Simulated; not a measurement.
## Al2O3: the effect of functional

Al2O3:

```xyz
10
Lattice="4.4335 -2.8699 0.0000 4.4335 2.8699 0.0000 -2.1886 0.0000 4.6579" Properties=species:S:1:pos:R:3 pbc="T T T"
Al    6.4838    0.5316    1.9514
Al    0.1946   -0.5316    2.7064
Al    5.3895   -0.5316    4.2804
Al    1.2889    0.5316    0.3775
O     1.7649   -0.6086    1.6533
O     3.8863   -2.6251    1.1645
O     6.0078   -0.6086    0.6756
O     4.9135    0.6086    3.0045
O     2.7921    2.6251    3.4934
O     0.6706    0.6086    3.9822
```

The cell comes from a database or a generator and needn't be the stable form of this composition.

Alike in all runs:

| Item | Value |
| --- | --- |
| Program | unnamed code |
| Task | projected density of states |
| Potentials or basis | built-in PAW |
| k mesh | 6 × 6 × 6 |
| Occupations | fermi-dirac, width 0.05 eV |
| Spin | no spin polarisation |

| functional | cutoff | gap on the mesh (eV) | pressure (GPa) | largest force (eV/Å) |
| --- | --- | --- | --- | --- |
| LDA | 420 eV (not typed: the program's choice for these potentials) | 4.42 | -7.3 | 0.37 |
| PBE | 420 eV (not typed: the program's choice for these potentials) | 4.60 | 0.7 | 0.05 |
| PBEsol | 420 eV (not typed: the program's choice for these potentials) | 4.48 | -2.6 | 0.12 |
| RPBE | 420 eV (not typed: the program's choice for these potentials) | 4.79 | 4.2 | 0.18 |
| revPBE | 420 eV (not typed: the program's choice for these potentials) | 4.76 | 3.4 | 0.14 |
| BLYP | 420 eV (not typed: the program's choice for these potentials) | 4.74 | 2.6 | 0.07 |
| r2SCAN | 500 eV (not typed: the program's choice for these potentials) | ? | ? | ? |

**Question.** What does the run with functional r2SCAN give?

**Answer.** gap on the mesh 5.25 eV; pressure -4.6 GPa; largest force 0.23 eV/Å.

Caveats: the PAW data sets come from PBE, with cores solved anew for the run's functional, which leaves a small shift of forces and pressure (some runs).

A k mesh can miss the band edges.

Cost: 7 timed runs behind this (inputs of 10 atoms) took 17 to 33 s of wall time each (median 18 s), on 4 threads of Arm Neoverse V2. Launch command: `dft run input.yaml --threads 4 --pin off --max-ram 11264MiB --backend cpu --events-out ev --progress --plain --runs-dir out`. The hosts were shared with other jobs. The program was a development build.
